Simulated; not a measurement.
Input and command of a calculation (plane waves; scalar-relativistic PAW potentials unless the input names others):

```yaml
crystal:
  lattice:
    - [3.8969704075, -1.47587e-05, 0.0]
    - [1.44693e-05, 3.820559223, 0.0]
    - [0.0, 0.0, 30.6349243709]
  atoms:
    - { symbol: Sn, position: [0.7499972411, 0.2500027589, 0.4618255629] }
    - { symbol: O, position: [0.2499972411, 0.2500027589, 0.4993375828] }
    - { symbol: O, position: [0.7499972411, 0.7500027589, 0.5006624172] }
    - { symbol: Sn, position: [0.2499972411, 0.7500027589, 0.5381744371] }
  periodic: [true, true, false]
basis:
  ecutwfc: 420
kpoints:
  mp_grid: { grid: [6, 6, 1] }
hamiltonian:
  xc: pbe
  dispersion: d3bj
scf:
  occupations: { method: fixed }
  max_iter: 80
output:
  forces: true
  eigenvalues: true
  stress: true
```

```bash
dft run input.yaml --threads 2 --pin off --max-ram 5120MiB --backend cpu --events-out ev --progress --plain --runs-dir out
```

Abridged log:
```
Basis set: ecut = 420 eV, 8967 PW (Γ), exchange–correlation on 54×54×432 points (8 copies of the dense FFT grid, shifted against one another)
Bands: 24, of which v1, the nominal top of the filled ones, is band 20 counted from 1 (19 counted from 0)
Symmetry: 8 space group operations
k-points: 16 of 36
SCF iter   1: F=—  HF=-13183.803574 eV  |F-HF|=—  |Δ(HF+E_count)|=         —  Δρ=1.55e-3  dr2=3.37e-2  ethr=1.77e-3  ⟨swp⟩=7.2  Hψ=1748  notcnv=0  defer=30
SCF iter   2: F=—  HF=-13183.805935 eV  |F-HF|=—  |Δ(HF+E_count)|=   2.36e-3  Δρ=1.87e-3  dr2=1.92e-2  ethr=8.43e-5  ⟨swp⟩=4.3  Hψ=1048  notcnv=0  defer=32
SCF iter   3: F=—  HF=-13183.802757 eV  |F-HF|=—  |Δ(HF+E_count)|=   3.18e-3  Δρ=3.87e-4  dr2=1.08e-3  ethr=4.80e-5  ⟨swp⟩=3.1  Hψ=576  notcnv=0  defer=32
SCF iter   4: F=—  HF=-13183.804356 eV  |F-HF|=—  |Δ(HF+E_count)|=   1.60e-3  Δρ=1.36e-4  dr2=1.30e-4  ethr=2.70e-6  ⟨swp⟩=3.7  Hψ=878  notcnv=0  defer=32
SCF iter   5: F=—  HF=-13183.804706 eV  |F-HF|=—  |Δ(HF+E_count)|=   3.50e-4  Δρ=4.64e-5  dr2=1.08e-5  ethr=3.26e-7  ⟨swp⟩=3.4  Hψ=870  notcnv=0  defer=32
SCF iter   6: F=—  HF=-13183.804709 eV  |F-HF|=—  |Δ(HF+E_count)|=   3.67e-6  Δρ=9.11e-6  dr2=4.88e-7  ethr=2.69e-8  ⟨swp⟩=2.6  Hψ=727  notcnv=0  defer=32
SCF iter   7: F=-13183.804710 eV  HF=-13183.804710 eV  |F-HF|=8.10e-8  |Δ(HF+E_count)|=   3.51e-7  Δρ=2.33e-6  dr2=2.40e-8  ethr=2.50e-10  ⟨swp⟩=18.0  Hψ=2821  notcnv=0
SCF iter   8: F=-13183.804710 eV  HF=-13183.804710 eV  |F-HF|=1.59e-8  |Δ(HF+E_count)|=   7.92e-8  Δρ=4.44e-7  dr2=9.96e-10  ethr=6.01e-11  ⟨swp⟩=4.9  Hψ=1531  notcnv=0
SCF 1 converged in 8 iterations: F = -13183.804710 eV  dr2 = 9.96e-10
SCF converged after 8 iterations
an eigenvalue changed by more than its tolerance at an iteration that met the thresholds in force, so the SCF went on 1 time: the last check found none over its tolerance
Free energy (F): -13183.804710 eV
Harris-Foulkes:  -13183.804710 eV  (|F-HF|=1.59e-8)
Internal energy: -13183.804710 eV  (E = F + TS)
E sigma→0 (E₀):  -13183.804710 eV
Fermi energy:    -5.343589 eV
  E_disp       = -0.537987  (pairwise vdW)
--- Forces (eV/Å), atoms counted from 1 ---
  atom   1  Sn     0.00000000     0.00000000    -0.00003868
  atom   2  O      0.00000000     0.00000000     0.00156698
  atom   3  O      0.00000000     0.00000000    -0.00156698
  atom   4  Sn     0.00000000     0.00000000     0.00003868
--- 2D stress c σ (N/m, compression-positive) ---
       -0.697820       0.000000       0.000000
        0.000000      -0.727050       0.000000
        0.000000       0.000000       0.000000
  P = ½ c Tr σ = -0.7124 N/m
```

One setting here is unusual or wrong in general: fixed occupations typed without regard to the gap (scf.occupations: {"method": "gaussian", "width": 0.02} → {"method": "fixed"}). For this cell it did little harm to the result: the run converged in 8 SCF iterations with an energy at zero smearing within 0.01 meV/atom of the reference's, largest force 0.002 eV/Å, gap on the mesh 3.00 eV. A reference run on usual settings, whose relaxation ended at this geometry, converged, and the end of its own relaxation has largest force 0.002 eV/Å, gap on the mesh 3.00 eV.

It took 4.1 s on 2 threads of Intel(R) Xeon(R) 6975P-C (Granite Rapids), with other jobs on the host, peak memory 0.69 GiB.